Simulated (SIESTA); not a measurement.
Crystal: GaHO2.

```
Ga O H
1.0
     2.96465    0.00000    0.00000
     0.00000    4.33356    0.00000
     0.00000    0.00000    4.90007
Ga O H
2 4 2
Direct
  0.00000 0.77525 0.00125
  0.50000 0.22475 0.50125
  0.50000 0.00880 0.85026
  0.00000 0.99120 0.35026
  0.50000 0.49504 0.14305
  0.00000 0.50496 0.64305
  0.00000 0.69493 0.51875
  0.50000 0.30507 0.01875
```

The cell comes from a database or a generator and needn't be the stable form of this composition.

| Property | Result |
| --- | --- |
| Program | SIESTA 5.4.2 |
| Task | single point |
| Functional | PBE |
| Potentials or basis | PseudoDojo 0.4 standard (PBE files) |
| Basis | DZP (energy shift 0.002 Ry; radii capped at 9.5 bohr) |
| Grid cutoff | 800 Ry |
| Energy shift | 0.002 Ry |
| k mesh | 9 × 6 × 6 |
| Occupations | fermi-dirac, width 0.05 eV |
| Spin | no spin polarisation |

On this cell: pressure 11.4 GPa; largest force 0.633 eV/Å; band gap on the k mesh 3.28 eV, direct.

The same run follows on a disturbed copy (atoms moved at random, drawn with an rms of 0.05 Å):

```xyz
8
Lattice="2.9647 0.0000 0.0000 0.0000 4.3336 0.0000 0.0000 0.0000 4.9001" Properties=species:S:1:pos:R:3 pbc="T T T"
Ga   -0.0132    3.3845   -0.0007
Ga    1.4611    0.9429    2.4527
O     1.4669   -0.0317    4.1425
O     0.0103    4.2792    1.7142
O     1.5111    2.1304    0.6967
O     0.0628    2.1822    3.0588
H     0.0187    3.0185    2.5702
H     1.4657    1.3216    0.0875
```

**Question.** What changes?

**Answer.** The energy moves by +31.5 meV/atom; pressure 14.9 GPa; largest force 3.278 eV/Å; band gap on the k mesh 3.37 eV, indirect (least direct gap 3.39 eV).

Forces in eV/Å, atoms in the order of the input:
```
Ga   0.128 -1.095  0.309
Ga   0.702  0.569 -0.431
O    0.128  0.994 -0.184
O   -0.383 -0.078 -0.071
O   -0.195  0.247 -0.024
O   -0.534 -2.117  2.445
H    0.035  1.763 -1.715
H    0.117 -0.283 -0.329
```

Stress tensor (GPa, compression positive):
```
13.74  0.02  0.40
 0.02 16.11 -3.00
 0.40 -3.00 15.01
```

Caveats: semicore shells carry a single zeta, which can move pressures by several GPa and volumes by a few percent; the basis of atomic orbitals isn't converged, which shifts pressures, moduli and gaps; an odd mesh through Γ misses points on the zone boundary, where band edges often lie (some runs).

Cost: of two timed runs behind this (PBE single point; inputs of 8 atoms), the shorter took 5 min of wall time and the longer 5.6 min, on one thread of Arm Neoverse V1. Launch command of the longer: `siesta < GaHO2.fdf > GaHO2.out 2>&1`. The hosts were shared with other jobs.
